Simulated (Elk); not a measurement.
Runs of Elk 11.2.3 (patched build) on NaCl. Symmetry: Fm-3m, No. 225, cubic system. Conventional cell: a = 5.588 Å, b = 5.588 Å, c = 5.588 Å, α = 90.00°, β = 90.00°, γ = 90.00°. Cl (site symmetry m-3m) is surrounded by 6 Na at 2.79 Å. Around Na (site symmetry m-3m) lie 6 Cl at 2.79 Å. The cell is a database's computed one.

| task | level | potentials or basis | muffin-tin radii | gmaxvr | lmaxapw | nxlo | lorbcnd | rgkmax | gap on the mesh (eV) |
| --- | --- | --- | --- | --- | --- | --- | --- | --- | --- |
| single point | PBEsol | APW+lo converged | Na 2.2, Cl 2.2 bohr | 20 | 10 | 2 | yes | 10 | 5.04 |
| band structure | TB-mBJ | APW+lo | Na 2.2, Cl 2.2 bohr | 14 | 9 | - | - | 8 | 8.40 |
| band structure | LDA | APW+lo | Na 2.2, Cl 2.2 bohr | 14 | 9 | - | - | 8 | (a) |
| band structure | PBEsol | APW+lo | Na 2.2, Cl 2.2 bohr | 14 | 9 | - | - | 8 | 5.05 |

Alike in all rows: no spin polarisation; cell as given; k mesh 8 × 8 × 8; smearing fermi-dirac 0.05 eV.

Q: Estimate the missing entries.

A: (a) 4.81.

Caveats: this is a model potential without an energy functional, so only levels have meaning (some runs).

Wall times with 2 atoms in the input: LDA band structure, 6.3 s; PBEsol band structure, 6.4 s; TB-mBJ band structure, 23 s; PBEsol single point, 34 s. They ran on 4 threads of Arm Neoverse V1 or Intel Xeon Platinum 8488C (Sapphire Rapids). Launch command: `OMP_NUM_THREADS=4 elk`. This isn't a like-for-like benchmark. The hosts were shared with other jobs.
